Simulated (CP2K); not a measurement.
HgTe:

```
CELL_PARAMETERS angstrom
4.49720 0.00000 0.00000
2.24860 3.89469 0.00000
2.24860 1.29823 3.67195
ATOMIC_POSITIONS crystal
Hg 0.00000 0.00000 0.00000
Te 0.50000 0.50000 0.50000
```

Measurements of this composition are mostly on another form, of space group No. 216.

* Program: CP2K 2026.2
* Task: single point
* Functional: PBE
* Potentials or basis: POTENTIAL_UZH Hg GTH-PBE-q12, Te GTH-PBE-q6; TZVP-MOLOPT-PBE-GTH basis
* Density cutoff: 6123 eV
* k mesh: 7 × 7 × 7
* Occupations: fermi-dirac, width 0.05 eV
* Spin: no spin polarisation

On this cell: pressure -3.4 GPa; largest force zero by symmetry; band gap on the k mesh none (metal or under the smearing width).

The same run follows on a disturbed copy (atoms moved at random, drawn with an rms of 0.05 Å):

```
Hg Te
1.0
     4.49720    0.00000    0.00000
     2.24860    3.89469    0.00000
     2.24860    1.29823    3.67195
Hg Te
1 1
Direct
  0.98352 0.01582 0.01322
  0.50324 0.50903 0.48898
```

Problem. What changes?

Solution. The energy (extrapolated to zero smearing) moves by +2.5 meV/atom; pressure -3.2 GPa; largest force 0.090 eV/Å; band gap on the k mesh none (metal or under the smearing width).

Forces on the atoms (eV/Å):
```
Hg   0.015 -0.051 -0.073
Te  -0.015  0.051  0.073
```

Stress tensor (GPa, compression positive):
```
-3.31  0.02 -0.01
 0.02 -3.11  0.13
-0.01  0.13 -3.23
```

Caveats: the basis of atomic orbitals isn't converged, which shifts pressures, moduli and gaps.

Of two timed runs behind this (PBE single point; inputs of 2 atoms), the shorter took 23 s of wall time and the longer 31 s, on one thread of Arm Neoverse V2. Launch command: `OMP_NUM_THREADS=1 cp2k.psmp -i hgte_scf.inp -o hgte_scf.out`. The hosts were shared with other jobs.
